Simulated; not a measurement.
The system is MnRh.

```xyz
2
Lattice="3.0440 0.0000 0.0000 0.0000 3.0440 0.0000 0.0000 0.0000 3.0440" Properties=species:S:1:pos:R:3 pbc="T T T"
Rh    1.5220    1.5220    1.5220
Mn    0.0000    0.0000    0.0000
```

Base run:

```yaml
Program: an electronic-structure code
Functional: PBE
Potentials_or_basis: built-in PAW
Cutoff: "420 eV (not typed: the program's choice for these potentials)"
k_mesh: 7 × 7 × 7
Occupations: fermi-dirac, width 0.05 eV
Spin: collinear spin, ferromagnetic start
Starting_moments: "[0.7565217391, 5.0434782609] μB"
Fixed_moment: 5.8 μB
```

Its results: pressure 16.1 GPa; site moments Rh +1.29; Mn +4.05 μB.

Q: The run is repeated on the same cell with these changes: fixed moment from 5.8 μB to 1.1 μB; moments at the start from [0.76, 5.04] to [0.14, 0.96]. What comes out?

A: Pressure -14.2 GPa; site moments Rh -0.29; Mn +1.41 μB.

Caveats: the total moment is fixed, so each spin has its own Fermi level; the thresholds are loose for stress; the starting moments weren't kept (some runs).

Run times: of two timed runs behind this (PBE single point; inputs of 2 atoms), the shorter took 1.7 s of wall time and the longer 2.1 s, on 2 threads of Arm Neoverse V1. The hosts were shared, so the times are rough. The program was a development build.
